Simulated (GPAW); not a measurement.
Crystal: Zn.

```
Zn
1.0
     0.00000    1.96478    1.96478
     1.96478    0.00000    1.96478
     1.96478    1.96478    0.00000
Zn
1
Direct
  0.00000 0.00000 0.00000
```

This isn't the form of Zn at room conditions, which is hcp.

- Program: GPAW 26.7.0
- Task: relaxation of cell and atoms
- Functional: RPBE
- Potentials or basis: the program's PAW data sets (release 1.2.1) made for this functional
- Cutoff: 600 eV
- Basis: pw
- k mesh: 10 × 10 × 10
- Occupations: fermi-dirac, width 0.05 eV
- Spin: no spin polarisation

At the start: pressure 2.6 GPa; volume 15.17 Å³/atom.

How do energy, volume and symmetry change on relaxing?

Over 3 steps the energy falls by 4.6 meV/atom and the volume is 15.75 Å³/atom (+3.8 %); space group Fm-3m (No. 225, to 0.05 Å).

The path:
```csv
step,energy change (eV),largest force (eV/Å),pressure (GPa),volume (Å³)
1,0.0000,0.0000,2.60,15.17
2,-0.0022,0.0000,1.85,15.33
3,-0.0046,0.0000,0.13,15.75
```

Final structure:
```yaml
crystal:
  lattice:
    - [0.00000, 1.98942, 1.98942]
    - [1.98942, 0.00000, 1.98942]
    - [1.98942, 1.98942, 0.00000]
  atoms:
    - { symbol: Zn, position: [0.00000, 0.00000, 0.00000] }
```

Caveat: the real-space grid changes only in steps as the cell moves.

Run time: the RPBE cell relaxation behind this took 14 s on one thread of Arm Neoverse V2. The host was shared with other jobs, which can slow a run.
